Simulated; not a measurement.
BiClO:

```
Bi Cl O
1.0
     3.88551    0.00000    0.00000
     0.00000    3.88551    0.00000
     0.00000    0.00000    7.34890
Bi Cl O
2 2 2
Direct
  0.00000 0.50000 0.67096
  0.50000 0.00000 0.32904
  0.50000 0.00000 0.85280
  0.00000 0.50000 0.14720
  0.50000 0.50000 0.50000
  0.00000 0.00000 0.50000
```

Base run:

```yaml
Program: an electronic-structure code
Functional: PBE0
Potentials_or_basis: built-in PAW
Cutoff: 420 eV
Density_cutoff: 1680 eV
k_mesh: 6 × 6 × 4
Occupations: fermi-dirac, width 0.05 eV
Spin: no spin polarisation
```

Its results: band gap on the k mesh 4.34 eV, indirect (least direct gap 4.82 eV); largest force 0.249 eV/Å.

The run is repeated on the same cell with these changes: functional from PBE0 to LDA; k mesh from 6 × 6 × 4 to 7 × 7 × 4. What comes out?

Band gap on the k mesh 2.49 eV, indirect (least direct gap 2.85 eV); largest force 0.120 eV/Å.

Several settings changed at once, so the effect can't be laid on one alone.

Caveats: spin-orbit coupling is left out, which as a rule narrows the gap of such compounds by several tenths of an eV; the PAW data sets come from PBE, with cores solved anew for the run's functional, which leaves a small shift of forces and pressure.

Not every run made on this cell is shown here.

Wall time of the runs with 6 atoms in the input: LDA band structure, 17 s on 2 threads of Arm Neoverse V2; PBE0 band structure, 3 min on one NVIDIA H100 GPU, with 2 threads of AMD EPYC 7R13 (Zen 3). Each time covers all that its run computed. The hosts were shared, so the times are rough. The program was a development build.
